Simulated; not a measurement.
The system is BeNi.

```
CELL_PARAMETERS angstrom
2.58700 0.00000 0.00000
0.00000 2.58700 0.00000
0.00000 0.00000 2.58700
ATOMIC_POSITIONS crystal
Ni 0.50000 0.50000 0.50000
Be 0.00000 0.00000 0.00000
```

The cell comes from a database or a generator and needn't be the stable form of this composition.

Base run:

| Quantity | Value |
| --- | --- |
| Program | unnamed code |
| Functional | PBEsol |
| Potentials or basis | built-in PAW |
| Cutoff | 420 eV (not typed: the program's choice for these potentials) |
| k mesh | 10 × 10 × 10 |
| Occupations | fermi-dirac, width 0.05 eV |
| Spin | collinear spin, ferromagnetic start |
| Starting moments | [1.0, 0.0] μB |

Its results: pressure -0.6 GPa.

**Question.** The run is repeated on the same cell with these changes: k mesh from 10 × 10 × 10 to 9 × 9 × 9; fixed moment from none to 1 μB. What comes out?

**Answer.** Pressure 6.1 GPa; site moments Ni +0.78; Be +0.08 μB.

Caveats: the PAW data sets come from PBE, with cores solved anew for the run's functional, which leaves a small shift of forces and pressure; the starting moments weren't kept (some runs); the total moment is fixed, so each spin has its own Fermi level (some runs); the thresholds are loose for stress (some runs).

Cost: of two timed runs behind this (PBEsol single point; inputs of 2 atoms), the shorter needed 0.82 s of wall time and the longer 1.9 s, on 2 threads of Arm Neoverse V2. Launch command: `dft run input.yaml --threads 2 --pin off --max-ram 5632MiB --backend cpu --events-out ev --progress --plain --runs-dir out`. The hosts were shared, so the times are rough. The program was a development build.
